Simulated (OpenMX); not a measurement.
# Ni (P6_3/mmc) in OpenMX: reference runs, part 2 of 2

OpenMX 3.8.5. Earlier steps stand in the parts before.

**3. Single point, PBE, collinear spin, ferromagnetic start (atoms moved at random, drawn with an rms of 0.05 Å)**

Ni.dat

```
System.CurrrentDirectory             ./
System.Name                          Ni
DATA.PATH                            ./DFT_DATA13
level.of.stdout                      1
level.of.fileout                     1
Species.Number                       1
<Definition.of.Atomic.Species
  Ni  Ni6.0H-s3p2d2          Ni_PBE13H
Definition.of.Atomic.Species>

Atoms.Number                         2
Atoms.SpeciesAndCoordinates.Unit     FRAC
<Atoms.SpeciesAndCoordinates
    1  Ni    0.6727700000    0.3354790000    0.7554090000   9.500  8.500
    2  Ni    0.3421770000    0.6583580000    0.2444720000   9.500  8.500
Atoms.SpeciesAndCoordinates>

Atoms.UnitVectors.Unit               Ang
<Atoms.UnitVectors
     2.4480228978    0.0000000000    0.0000000000
    -1.2240114489    2.1200500186    0.0000000000
     0.0000000000    0.0000000000    4.0728075700
Atoms.UnitVectors>

scf.XcType                           GGA-PBE
scf.SpinPolarization                 on
scf.ElectronicTemperature            580.226
scf.energycutoff                     500.0
scf.maxIter                          160
scf.EigenvalueSolver                 band
scf.Kgrid                            13 13 7
scf.Mixing.Type                      rmm-diisk
scf.Init.Mixing.Weight               0.01
scf.Min.Mixing.Weight                0.001
scf.Max.Mixing.Weight                0.2
scf.Mixing.History                   40
scf.Mixing.StartPulay                15
scf.criterion                        1.0e-8
scf.stress.tensor                    on
MD.Type                              nomd
```

Potentials or basis: OpenMX 2013 PBE set, Ni6.0H-s3p2d2, grid cutoff 500 Ry.

Started as:

```bash
> openmx Ni.dat -nt 1 > Ni.std
```

Ni.out:

```text
Required cutoff energy (Ryd) for 3D-grids = 500.0000
      Used cutoff energy (Ryd) for 3D-grids = 482.0876, 482.0876, 485.8496
  Num. of grids of a-, b-, and c-axes = 28, 28, 54

  Num.Grid1.    28
  Num.Grid2.    28
  Num.Grid3.    54

  Cell_Volume =    142.643498432762 (Bohr^3)
  GridVol     =      0.003369319218 (Bohr^3)
  Cell vectors (bohr) of the grid cell (gtv)
    gtv_a =  0.165217588950,  0.000000000000,  0.000000000000
    gtv_b = -0.082608794475,  0.143082629187,  0.000000000000
    gtv_c =  0.000000000000,  0.000000000000,  0.142527598361
    |gtv_a| =  0.165217588950
    |gtv_b| =  0.165217588954
    |gtv_c| =  0.142527598361

***********************************************************

***********************************************************
                  SCF history at MD= 1
***********************************************************

   SCF=   1  NormRD=  1.000000000000  Uele= -54.362417150634
   SCF=   2  NormRD=  2.807346340459  Uele= -54.335225021496
   SCF=   3  NormRD=  2.802926235592  Uele= -54.332555953203
   SCF=   4  NormRD=  2.060658061070  Uele= -53.860359394337
   SCF=   5  NormRD=  1.601586451966  Uele= -53.603660691008
   SCF=   6  NormRD=  1.282732017763  Uele= -53.461923624872
   SCF=   7  NormRD=  1.044190843020  Uele= -53.382596060493
   SCF=   8  NormRD=  0.857659729401  Uele= -53.337449627803
   SCF=   9  NormRD=  0.708231475965  Uele= -53.311191267511
   SCF=  10  NormRD=  0.587349569770  Uele= -53.295487813723
[... 9 lines left out ...]
   SCF=  20  NormRD=  0.000929007978  Uele= -53.261166186579
   SCF=  21  NormRD=  0.000938977480  Uele= -53.261502849315
   SCF=  22  NormRD=  0.000323795630  Uele= -53.261170571702
   SCF=  23  NormRD=  0.000060844793  Uele= -53.261217567236
   SCF=  24  NormRD=  0.000050870351  Uele= -53.261213083043
   SCF=  25  NormRD=  0.000005894781  Uele= -53.261212997205
   SCF=  26  NormRD=  0.000004027148  Uele= -53.261212924766
   SCF=  27  NormRD=  0.000001165191  Uele= -53.261212868110
   SCF=  28  NormRD=  0.000000510685  Uele= -53.261212840579
   SCF=  29  NormRD=  0.000000253380  Uele= -53.261212837013

***********************************************************
        Total energy (Hartree) at MD = 1
***********************************************************

  Uele.        -53.261212837013

  Ukin.        168.817249139710
  UH0.       -3931.254773000190
  UH1.           0.005476174989
  Una.        -142.833186555419
  Unl.         -36.149741320361
  Uxc0.        -19.513082089470
  Uxc1.        -18.285427102570
  Ucore.      3643.760697416472
  Uhub.          0.000000000000
  Ucs.           0.000000000000
  Uzs.           0.000000000000
  Uzo.           0.000000000000
  Uef.           0.000000000000
  UvdW           0.000000000000
  Utot.       -335.452787336838

  Note:
[... 19 lines left out ...]
  (see also PRB 72, 045121(2005) for the energy contributions)

  Chemical potential (Hartree)      -0.229625413971

***********************************************************
           Eigenvalues (Hartree) of SCF KS-eq.
***********************************************************

   Chemical Potential (Hatree) =  -0.22962541397076
   Number of States            =  35.99999999999993
   Eigenvalues
              Up-spin           Down-spin

   kloop=0
   k1=  -0.46154 k2=  -0.46154 k3=  -0.42857

    1   -4.03091013840178  -4.00397142050306
    2   -4.03084467709474  -4.00390444969906
    3   -2.58381298655572  -2.55625092472925
    4   -2.58348463038840  -2.55591227343292
    5   -2.57771065070717  -2.55008550532654
    6   -2.57714078849562  -2.54954728676883
[... 18 lines left out ...]
   25    0.96682057813539   0.97259683960263
   26    1.03144376442670   1.03659244100610
   [... 12 higher levels ...]

   kloop=1
   k1=  -0.46154 k2=  -0.46154 k3=  -0.28571

    1   -4.03091231878535  -4.00397432837945
    2   -4.03084183261413  -4.00390101972024
    3   -2.58372595623346  -2.55615306577249
    4   -2.58303381861913  -2.55541357026542
    5   -2.57809790657743  -2.55051837269365
    6   -2.57697372028384  -2.54966079723172
[... 18 lines left out ...]
   25    0.87462269187688   0.87919014318108
   26    0.91705450739476   0.92556236733647
   [... 12 higher levels ...]

   [... 589 further k-points ...]

   kloop=591
   k1=   0.00000 k2=  -0.00000 k3=   0.00000

    1   -4.03320120381787  -4.00629436882583
    2   -4.03127734066394  -4.00434374444253
    3   -2.58159205167111  -2.55465733224804
    4   -2.57611944588445  -2.54825237172188
    5   -2.57562716021481  -2.54773334310546
    6   -2.57548026217461  -2.54772557899956
[... 18 lines left out ...]
   25    1.10144132461813   1.10769444804600
   26    1.47059016947141   1.47006183296741
   [... 12 higher levels ...]

***********************************************************
                   Mulliken populations
***********************************************************

  Total spin moment (muB)   1.235916462

                    Up spin      Down spin     Sum           Diff
      1   Ni      9.308975545  8.691026044  18.000001589   0.617949501
      2   Ni      9.308982686  8.691015725  17.999998411   0.617966961

 Sum of MulP: up   =    18.61796 down          =    17.38204
              total=    36.00000 ideal(neutral)=    36.00000

  Decomposed Mulliken populations

    1   Ni          Up spin      Down spin     Sum           Diff
            multiple
  s           0    1.000022760  1.000008370   2.000031130   0.000014390
   sum over m      1.000022760  1.000008370   2.000031130   0.000014390
  s           1    0.436046689  0.441097338   0.877144028  -0.005050649
   sum over m      0.436046689  0.441097338   0.877144028  -0.005050649
  s           2    0.005938921  0.008658618   0.014597539  -0.002719697
   sum over m      0.005938921  0.008658618   0.014597539  -0.002719697
   sum over m+mul  1.442008370  1.449764326   2.891772696  -0.007755956
  px          0    0.999178837  0.999330416   1.998509253  -0.000151580
  py          0    0.999190312  0.999339988   1.998530299  -0.000149676
  pz          0    0.999201526  0.999344679   1.998546205  -0.000143153
   sum over m      2.997570674  2.998015083   5.995585757  -0.000444409
  px          1    0.045075848  0.050612818   0.095688666  -0.005536971
  py          1    0.045576085  0.051041608   0.096617693  -0.005465524
  pz          1    0.047093142  0.052168833   0.099261975  -0.005075691
   sum over m      0.137745074  0.153823259   0.291568334  -0.016078185
   sum over m+mul  3.135315749  3.151838342   6.287154091  -0.016522594
  d3z^2-r^2   0    0.939846456  0.780387402   1.720233858   0.159459054
  dx^2-y^2    0    0.946038491  0.802416721   1.748455212   0.143621769
  dxy         0    0.946444490  0.808320938   1.754765428   0.138123552
  dxz         0    0.953392682  0.842400178   1.795792861   0.110992504
  dyz         0    0.954121997  0.848271616   1.802393613   0.105850381
   sum over m      4.739844116  4.081796856   8.821640972   0.658047260
  d3z^2-r^2   1   -0.000783854  0.003122860   0.002339007  -0.003906714
  dx^2-y^2    1   -0.001781305  0.001504404  -0.000276901  -0.003285708
  dxy         1   -0.001831567  0.001367919  -0.000463648  -0.003199486
  dxz         1   -0.001923350  0.000815895  -0.001107455  -0.002739246
  dyz         1   -0.001872614  0.000815441  -0.001057173  -0.002688055
   sum over m     -0.008192690  0.007626519  -0.000566171  -0.015819209
   sum over m+mul  4.731651426  4.089423375   8.821074801   0.642228051

    2   Ni          Up spin      Down spin     Sum           Diff
            multiple
  s           0    1.000022820  1.000008431   2.000031251   0.000014388
   sum over m      1.000022820  1.000008431   2.000031251   0.000014388
  s           1    0.436046698  0.441096631   0.877143330  -0.005049933
   sum over m      0.436046698  0.441096631   0.877143330  -0.005049933
  s           2    0.005939033  0.008658767   0.014597800  -0.002719733
   sum over m      0.005939033  0.008658767   0.014597800  -0.002719733
   sum over m+mul  1.442008551  1.449763829   2.891772381  -0.007755278
  px          0    0.999179214  0.999330865   1.998510079  -0.000151650
  py          0    0.999190484  0.999340238   1.998530722  -0.000149754
  pz          0    0.999201549  0.999344699   1.998546248  -0.000143151
   sum over m      2.997571247  2.998015802   5.995587049  -0.000444555
  px          1    0.045076274  0.050613306   0.095689580  -0.005537031
  py          1    0.045576668  0.051042045   0.096618714  -0.005465377
  pz          1    0.047092117  0.052167543   0.099259660  -0.005075426
   sum over m      0.137745060  0.153822894   0.291567954  -0.016077834
   sum over m+mul  3.135316307  3.151838696   6.287155002  -0.016522389
  d3z^2-r^2   0    0.939851917  0.780387820   1.720239737   0.159464097
  dx^2-y^2    0    0.946039843  0.802408263   1.748448106   0.143631580
  dxy         0    0.946446228  0.808318144   1.754764372   0.138128084
  dxz         0    0.953390592  0.842394326   1.795784918   0.110996266
  dyz         0    0.954121161  0.848277070   1.802398231   0.105844091
   sum over m      4.739849741  4.081785623   8.821635364   0.658064118
  d3z^2-r^2   1   -0.000783607  0.003123185   0.002339578  -0.003906792
  dx^2-y^2    1   -0.001781354  0.001504517  -0.000276837  -0.003285870
  dxy         1   -0.001831466  0.001368114  -0.000463352  -0.003199580
  dxz         1   -0.001923104  0.000816157  -0.001106947  -0.002739261
  dyz         1   -0.001872381  0.000815604  -0.001056777  -0.002687985
   sum over m     -0.008191913  0.007627577  -0.000564336  -0.015819490
   sum over m+mul  4.731657828  4.089413200   8.821071029   0.642244628

***********************************************************
       xyz-coordinates (Ang) and forces (Hartree/Bohr)
***********************************************************

<coordinates.forces
  2
    1    Ni     1.23633   0.71123   3.07664   0.000778733565 -0.000364137905 -0.012308508584
    2    Ni     0.03182   1.39575   0.99569  -0.000901335948  0.000882505589  0.012250000627
coordinates.forces>

***********************************************************
       Fractional coordinates of the final structure
***********************************************************

     1     Ni     0.67277000000000   0.33547900000000   0.75540900000000
     2     Ni     0.34217700000000   0.65835800000000   0.24447200000000
```

What came out:

- Free energy: -9128.1698 eV
- Pressure: 16.0 GPa
- Largest force: 0.634 eV/Å
- Band gap on the k mesh: none (metal or under the smearing width)
- Net moment: 1.24 μB per cell
- Site moments: Ni +0.62 μB

Forces on the atoms (eV/Å):
```
Ni   0.040 -0.019 -0.633
Ni  -0.046  0.045  0.630
```

Caveat: the basis of atomic orbitals isn't converged, which shifts pressures, moduli and gaps.
